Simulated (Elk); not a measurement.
**CaSe: equation of state with LDA**

Crystal: CaSe.

```
Se Ca
1.0
     0.00000    2.95600    2.95600
     2.95600    0.00000    2.95600
     2.95600    2.95600    0.00000
Se Ca
1 1
Direct
  0.50000 0.50000 0.50000
  0.00000 0.00000 0.00000
```

```yaml
Program: Elk 11.2.3 (patched build)
Task: equation of state
Functional: LDA
Potentials_or_basis: APW+lo converged
rgkmax: 10
k_mesh: 8 × 8 × 8
Occupations: fermi-dirac, width 0.05 eV
Spin: no spin polarisation
Local_orbitals_added_to_the_species_files: "[\"Ca d\"]"
Muffin-tin_radii: Se 2.4, Ca 2.4 bohr
gmaxvr: 20
lmaxapw: 10
lmaxo: 8
nrmtscf: 1.5
nxlo: 2
lorbcnd: yes
nempty: 8
epspot: 1e-06
epsengy: 1e-05
maxscl: 120
tforce: yes
```

```json
{
  "Equilibrium volume": "24.28 Å³/atom (rough: see the caveat)",
  "Bulk modulus": "57 GPa (rough)"
}
```

Energy against volume, from the lowest point:
```
volume (Å³/atom)  energy (meV/atom)
          24.280               0.00
          24.796               1.89
          25.313               7.33
          25.829              15.91
          26.346              27.34
          26.863              41.29
          27.379              57.53
```

All runs of the series together: 3.3 min on 4 threads of Intel(R) Xeon(R) Platinum 8488C (Sapphire Rapids), on a shared host.

Caveat: the minimum lies near or beyond the end of the volumes run.
